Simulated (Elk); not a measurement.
**Doping BeSe through the nuclear charge of Be**

In a virtual crystal each site holds one averaged atom with a fractional nuclear charge, a model of a random alloy or of doping without local disorder.

The cell is held:

```
cell (Å)
  0.0000 2.5350 2.5350
  2.5350 0.0000 2.5350
  2.5350 2.5350 0.0000
atom  nuclear charge  fractional position
  1  4.00  0.0000 0.0000 0.0000
  2  34.00  0.2500 0.2500 0.2500
```

The cell is entry 9008837 of the Crystallography Open Database, unrelaxed.

Computed with Elk 11.2.3 (with local patches); functional PBE, scalar-relativistic. Settings: a Γ-centred 11×11×11 k mesh, Fermi–Dirac smearing of 0.054 eV, R·Kmax = 7.5, lmax = 8, sphere radii Be 1.68, Se 2.25 bohr, no spin polarisation. Methods: all-electron APW+lo with Dirac cores.

The Elk basis is close to the shipped one, so empty levels can be off by a tenth of an eV or more.

Atom 1 changes charge, and the electrons follow. A fractional atom takes the basis of the next heavier element. The Se 3p3/2 level counts as depth below the Fermi level (valence top where gapped). N(EF) comes from the interpolated density of states, gaps from the mesh and a band path.

```json
{"charges": "3.85 (Li–Be)", "gap (eV)": "0.00", "N(EF), interpolated DOS (states/eV/atom)": "0.23", "sphere electrons − Z, atom 1": "-1.274", "interstitial electrons": "3.041", "Se 3p3/2 (eV)": "144.23"}
{"charges": "3.95 (Li–Be)", "gap (eV)": "0.00", "N(EF), interpolated DOS (states/eV/atom)": "0.11", "sphere electrons − Z, atom 1": "-1.321", "interstitial electrons": "3.080", "Se 3p3/2 (eV)": "144.44"}
{"charges": "4.00 (Be)", "gap (eV)": "2.54", "N(EF), interpolated DOS (states/eV/atom)": "0", "sphere electrons − Z, atom 1": "-1.344", "interstitial electrons": "3.098", "Se 3p3/2 (eV)": "144.66"}
{"charges": "4.10 (Be–B)", "gap (eV)": "0.00", "N(EF), interpolated DOS (states/eV/atom)": "0.11", "sphere electrons − Z, atom 1": "-1.385", "interstitial electrons": "?", "Se 3p3/2 (eV)": "147.97"}
{"charges": "4.49 (Be–B)", "gap (eV)": "0.00", "N(EF), interpolated DOS (states/eV/atom)": "0.54", "sphere electrons − Z, atom 1": "-1.490", "interstitial electrons": "?", "Se 3p3/2 (eV)": "148.57"}
{"charges": "host + 0.49 e on a uniform background", "gap (eV)": "0.00", "N(EF), interpolated DOS (states/eV/atom)": "0.30", "sphere electrons − Z, atom 1": "-1.289", "interstitial electrons": "3.456", "Se 3p3/2 (eV)": "148.78"}
```

(1) Give the missing entry: row "4.49 (Be–B)", column "interstitial electrons".

(2) What belongs in the row "4.10 (Be–B)", column "interstitial electrons"?

Answers

(1) 3.352.

(2) 3.161.

Time and hardware: 6 timed runs behind this (inputs of 2 atoms) needed 48 to 51 s of wall time each (median 49 s), on one thread of Arm Neoverse V1. Launch command: `OMP_NUM_THREADS=1 elk`. The machines were shared with other jobs, which can slow a run.
